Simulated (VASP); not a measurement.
# NiO2 (P-3m1) in VASP: further runs, part 2 of 2

VASP 6.6.1. Earlier steps stand in the parts before.

## 4. Band structure, PW91, collinear spin, ferromagnetic start

POSCAR

```
NiO2
1.0
    2.7987818650      0.0000000000      0.0000000000
   -1.3993909325      2.4238161948      0.0000000000
    0.0000000000      0.0000000000      4.6182730000
Ni O
1 2
Direct
    0.0000000000      0.0000000000      0.5000000000
    0.3333333333      0.6666666667      0.2939610000
    0.6666666667      0.3333333333      0.7060390000
```

INCAR.step1

```
SYSTEM = NiO2
  PREC = Accurate
  ENCUT = 520
  EDIFF = 1E-6
  ISMEAR = -1
  SIGMA = 0.05
  LREAL = .FALSE.
  LASPH = .TRUE.
  NELM = 100
  ALGO = Fast
  ISIF = 2
  LWAVE = .FALSE.
  LCHARG = .TRUE.
  ISPIN = 2
  MAGMOM = 1 0 0
  LORBIT = 11
  LMAXMIX = 4
  GGA = 91
```

KPOINTS.step1

```
Automatic mesh
0
G
  8 8 5
  0 0 0
```

INCAR.step2

```
SYSTEM = NiO2
  PREC = Accurate
  ENCUT = 520
  EDIFF = 1E-6
  ISMEAR = 0
  SIGMA = 0.05
  LREAL = .FALSE.
  LASPH = .TRUE.
  NELM = 100
  ALGO = Fast
  ISIF = 2
  LWAVE = .FALSE.
  LCHARG = .FALSE.
  ISPIN = 2
  MAGMOM = 1 0 0
  LORBIT = 11
  LMAXMIX = 4
  GGA = 91
  ICHARG = 11
```

KPOINTS.step2

```
path GMKGALHA,LM,KH
10
line-mode
reciprocal
 0.0000000000  0.0000000000  0.0000000000  G
 0.5000000000  0.0000000000  0.0000000000  M

 0.5000000000  0.0000000000  0.0000000000  M
 0.3333333333  0.3333333333  0.0000000000  K

 0.3333333333  0.3333333333  0.0000000000  K
 0.0000000000  0.0000000000  0.0000000000  G

 0.0000000000  0.0000000000  0.0000000000  G
 0.0000000000  0.0000000000  0.5000000000  A

 0.0000000000  0.0000000000  0.5000000000  A
 0.5000000000  0.0000000000  0.5000000000  L

 0.5000000000  0.0000000000  0.5000000000  L
 0.3333333333  0.3333333333  0.5000000000  H

 0.3333333333  0.3333333333  0.5000000000  H
 0.0000000000  0.0000000000  0.5000000000  A

 0.5000000000  0.0000000000  0.5000000000  L
 0.5000000000  0.0000000000  0.0000000000  M

 0.3333333333  0.3333333333  0.0000000000  K
 0.3333333333  0.3333333333  0.5000000000  H
```

Potentials or basis: VASP PAW PBE potentials, release 64 (Ni, O).

Command:

```
$ cat potpaw_PBE.64/Ni/POTCAR potpaw_PBE.64/O/POTCAR > POTCAR
$ cp INCAR.step1 INCAR
$ cp KPOINTS.step1 KPOINTS
$ mpirun -np 1 vasp_std > vasp.out
$ cp INCAR.step2 INCAR
$ cp KPOINTS.step2 KPOINTS
$ mpirun -np 1 vasp_std > vasp.out
```

OUTCAR:

```text
SYSTEM = NiO2
   PREC = Accurate
   ENCUT = 520
   EDIFF = 1E-6
   ISMEAR = 0
   LREAL = .FALSE.
   LASPH = .TRUE.
   NELM = 100
   ISIF = 2
   ISPIN = 2
   LORBIT = 11
   GGA = 91
   ICHARG = 11

 ion  position               nearest neighbor table
   1  0.000  0.000  0.500-   2 1.88   3 1.88   3 1.88   2 1.88   3 1.88   2 1.88
   2  0.333  0.667  0.294-   1 1.88   1 1.88   1 1.88
   3  0.667  0.333  0.706-   1 1.88   1 1.88   1 1.88

  LATTYP: Found a hexagonal cell.
 ALAT       =     2.7987818650
 C/A-ratio  =     1.6501010878

  Lattice vectors:

[... 1128 lines left out ...]
  energy-cutoff  :      520.00
  volume of cell :       31.33
      direct lattice vectors                 reciprocal lattice vectors
     2.798781865  0.000000000  0.000000000     0.357298299  0.206286269  0.000000000
    -1.399390933  2.423816195  0.000000000     0.000000000  0.412572538  0.000000000
     0.000000000  0.000000000  4.618273000     0.000000000  0.000000000  0.216531158

 POSITION                                       TOTAL-FORCE (eV/Angst)
 -----------------------------------------------------------------------------------
      0.00000      0.00000      2.30914        -0.000000      0.000000      0.000000
     -0.00000      1.61588      1.35759         0.000000      0.000000      0.420808
      1.39939      0.80794      3.26068        -0.000000     -0.000000     -0.420808
 -----------------------------------------------------------------------------------
    total drift:                                0.000000      0.000000      0.000000

  FREE ENERGIE OF THE ION-ELECTRON SYSTEM (eV)
  ---------------------------------------------------
  free  energy   TOTEN  =       -17.6199768217 eV

  energy  without entropy=      -17.6199768217  energy(sigma->0) =      -17.61997682

 total charge

# of ion       s       p       d       tot
------------------------------------------
    1        0.502   0.777   8.232   9.511
    2        1.586   3.325   0.000   4.911
    3        1.586   3.325   0.000   4.911
--------------------------------------------------
tot          3.674   7.427   8.232  19.333

 magnetization (x)

# of ion       s       p       d       tot
------------------------------------------
    1        0.000  -0.000   0.000   0.000
    2       -0.000  -0.000   0.000  -0.000
    3       -0.000  -0.000   0.000  -0.000
--------------------------------------------------
tot         -0.000  -0.000   0.000  -0.000
```

It took 74 s on 1 thread of Intel Xeon Platinum 8488C (Sapphire Rapids), shared host; peak memory 0.2 GiB.

What came out:

```yaml
Band_gap_on_the_k_mesh: 1.01 eV, indirect (least direct gap 1.23 eV)
Band_gap_along_the_path: 1.09 eV, indirect (least direct gap 1.36 eV)
Net_moment: 0.00 μB per cell
```

Caveat: the log is that of the step along the path at fixed density, whose energy, stress, charges and moments have no meaning; the PAW data sets were made with another functional, which shifts forces and pressure a little. A hybrid or GW would open this gap; PW91 tends to underestimate it.

## 5. Band structure, r2SCAN, collinear spin, ferromagnetic start

INCAR

```
SYSTEM = NiO2
  PREC = Accurate
  ENCUT = 520
  EDIFF = 1E-6
  ISMEAR = -1
  SIGMA = 0.05
  LREAL = .FALSE.
  LASPH = .TRUE.
  NELM = 100
  ALGO = Normal
  ISIF = 2
  LWAVE = .FALSE.
  LCHARG = .FALSE.
  ISPIN = 2
  MAGMOM = 1 0 0
  LORBIT = 11
  LMAXMIX = 4
  METAGGA = R2SCAN
  LMIXTAU = .TRUE.
```

KPOINTS

```
Automatic mesh
0
G
  8 8 5
  0 0 0
```

POSCAR is that of step 4.

KPOINTS_OPT

```
path GMKGALHA,LM,KH
10
line-mode
reciprocal
 0.0000000000  0.0000000000  0.0000000000  G
 0.5000000000  0.0000000000  0.0000000000  M

 0.5000000000  0.0000000000  0.0000000000  M
 0.3333333333  0.3333333333  0.0000000000  K

 0.3333333333  0.3333333333  0.0000000000  K
 0.0000000000  0.0000000000  0.0000000000  G

 0.0000000000  0.0000000000  0.0000000000  G
 0.0000000000  0.0000000000  0.5000000000  A

 0.0000000000  0.0000000000  0.5000000000  A
 0.5000000000  0.0000000000  0.5000000000  L

 0.5000000000  0.0000000000  0.5000000000  L
 0.3333333333  0.3333333333  0.5000000000  H

 0.3333333333  0.3333333333  0.5000000000  H
 0.0000000000  0.0000000000  0.5000000000  A

 0.5000000000  0.0000000000  0.5000000000  L
 0.5000000000  0.0000000000  0.0000000000  M

 0.3333333333  0.3333333333  0.0000000000  K
 0.3333333333  0.3333333333  0.5000000000  H
```

Command:

```
$ cat potpaw_PBE.64/Ni/POTCAR potpaw_PBE.64/O/POTCAR > POTCAR
$ mpirun -np 1 vasp_std > vasp.out
```

Wall time 2.8 min (1 thread of Intel Xeon Platinum 8488C (Sapphire Rapids), shared host); peak memory 0.21 GiB.

Results (log left out):

```yaml
Free_energy: -26.4558 eV
Pressure: -4.1 GPa
Largest_force: 0.306 eV/Å
Band_gap_on_the_k_mesh: 1.38 eV, indirect (least direct gap 1.55 eV)
Band_gap_along_the_path: 1.45 eV, indirect (least direct gap 1.74 eV)
Net_moment: 0.00 μB per cell
Valence_electrons_inside_the_program's_atomic_spheres: Ni 9.49; O 4.94
```

Forces on the atoms (eV/Å):
```
Ni   0.000  0.000  0.000
O    0.000  0.000  0.306
O    0.000  0.000 -0.306
```

Stress tensor (GPa, compression positive):
```
-4.46  0.00  0.00
 0.00 -4.46  0.00
 0.00  0.00 -3.38
```

Caveat: the PAW data sets were made with another functional, which shifts forces and pressure a little.

## 6. The runs side by side

| level | further INCAR settings | gap on the mesh (eV) | moment (μB) |
| --- | --- | --- | --- |
| BLYP | ALGO = Fast; EDIFF = 1e-06 | 1.05 | 0.00 |
| AM05 | ALGO = Fast; EDIFF = 1e-06 | 0.92 | 0.00 |
| PW91 | ALGO = Fast; EDIFF = 1e-06 | 1.01 | 0.00 |
| r2SCAN | ALGO = Normal; EDIFF = 1e-06 | 1.38 | 0.00 |

Alike in all rows: task band structure; potentials or basis VASP PAW PBE potentials, release 64 (Ni, O); spin collinear, ferromagnetic start; cell as given; k mesh 8 × 8 × 5; cutoff (eV) 520; smearing fermi-dirac 0.05 eV.

On the cell as given the gap runs from 0.92 eV (AM05) to 1.38 eV (r2SCAN).

Caveats: the PAW data sets were made with another functional, which shifts forces and pressure a little.

Total energies depend on the potentials used, so only differences within one code and one set of settings carry meaning.
